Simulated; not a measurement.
Ga2O3:

```
Ga O
1.0
     2.31792    1.25813    4.47427
    -2.55099    1.42870    4.54915
     0.03118   -3.00436    4.61371
Ga O
4 6
Direct
  0.35532 0.35765 0.35486
  0.14258 0.14427 0.14809
  0.64685 0.64193 0.64522
  0.85929 0.85231 0.85450
  0.55159 0.94818 0.25058
  0.24989 0.55250 0.94857
  0.94469 0.25449 0.54970
  0.44761 0.05485 0.74695
  0.74922 0.44350 0.05594
  0.05295 0.75033 0.44558
```

- Program: an electronic-structure code
- Task: relaxation of cell and atoms
- Functional: r2SCAN
- Dispersion: D3(BJ)
- Potentials or basis: built-in PAW
- Cutoff: 500 eV (not typed: the program's choice for these potentials)
- k mesh: 7 × 7 × 6
- Occupations: fermi-dirac, width 0.05 eV
- Spin: no spin polarisation

At the start: volume 9.60 Å³/atom.

**Question.** Where does the relaxation end?

**Answer.** It ends after 5 steps and the volume is 9.57 Å³/atom (-0.4 %); space group R-3c (No. 167, to 0.05 Å).

The path:
```csv
step,energy change (eV),largest force (eV/Å),volume (Å³)
1,0.0000,0.9836,96.04
2,-0.3376,0.6870,96.01
3,-0.4343,0.0121,95.69
4,-0.4348,0.0022,95.70
5,-0.4348,0.0023,95.70
```

Final structure:
```cif
data_structure
_symmetry_space_group_name_H-M 'P 1'
_symmetry_Int_Tables_number 1
_cell_length_a 5.3100
_cell_length_b 5.3107
_cell_length_c 5.3108
_cell_angle_alpha 55.842
_cell_angle_beta 55.843
_cell_angle_gamma 55.847
_cell_volume 95.70
loop_
_atom_site_label
_atom_site_type_symbol
_atom_site_fract_x
_atom_site_fract_y
_atom_site_fract_z
_atom_site_occupancy
Ga1 Ga 0.35538 0.35539 0.35542 1
Ga2 Ga 0.14459 0.14457 0.14454 1
Ga3 Ga 0.64459 0.64461 0.64458 1
Ga4 Ga 0.85541 0.85543 0.85543 1
O1 O 0.55361 0.94639 0.25000 1
O2 O 0.25000 0.55359 0.94640 1
O3 O 0.94639 0.25002 0.55363 1
O4 O 0.44642 0.05361 0.74997 1
O5 O 0.74998 0.44641 0.05363 1
O6 O 0.05364 0.74997 0.44639 1
```

Caveat: the plane-wave basis is chosen anew once the cell has moved, so the energies of steps on either side of that aren't comparable; the PAW data sets come from PBE, with cores solved anew for the run's functional, which leaves a small shift of forces and pressure; the dispersion damping was fitted for another functional or another form of the correction.

Time and hardware: the r2SCAN+D3(BJ) cell relaxation behind this (10 atoms in its input) needed 3 min on 4 threads of Intel Xeon Platinum 8259CL (Skylake/Cascade Lake), with a peak memory of 1.3 GiB. Launch command: `dft run input.yaml --threads 4 --pin off --max-ram 11264MiB --backend cpu --events-out ev --progress --plain --runs-dir out`. The host was shared with other jobs. The program was a development build.
